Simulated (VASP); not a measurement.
Runs of VASP 6.6.1 on GaAs. Symmetry: P6_3mc, No. 186, hexagonal system. The conventional cell has a = 3.994 Å, b = 3.994 Å, c = 6.586 Å, α = 90.00°, β = 90.00°, γ = 120.00°. As (site symmetry 3m) is surrounded by 4 Ga at 2.45 to 2.46 Å. Around Ga (site symmetry 3m) lie 4 As at 2.45 to 2.46 Å. Measurements of this composition are mostly on another form, of space group No. 216.

```csv
task,level,cell,cutoff (eV),smearing,gap on the mesh (eV),pressure (GPa),largest force (eV/Å)
relaxation of cell and atoms,AM05,relaxed,600,fermi-dirac 0.05 eV,0.45,-0.1,0.01
band structure,AM05,as given,520,fermi-dirac 0.05 eV,0.47,(a),-
single point,PBE,as given,520,gaussian 0.011 eV,0.47,2.9,0.01
single point,PBE,as given,520,gaussian 0.015 eV,0.47,2.9,0.01
```

Alike in all rows: potentials or basis VASP PAW PBE potentials, release 64 (As, Ga_d); no spin polarisation; k mesh 8 × 8 × 4.

Q: Fill in the values left out.

A: (a) 0.1.

Caveats: the PAW data sets were made with another functional, which shifts forces and pressure a little (some runs).

A k mesh can miss the band edges, and the runs leave out spin-orbit coupling on As, Ga.

Cost: 4 timed runs behind this (inputs of 4 atoms) took 52 s to 3.8 min of wall time each, on one MPI rank of Intel Xeon Platinum 8488C (Sapphire Rapids) or Intel Xeon Platinum 8559C (Emerald Rapids). The hosts were shared with other jobs, which can slow a run.
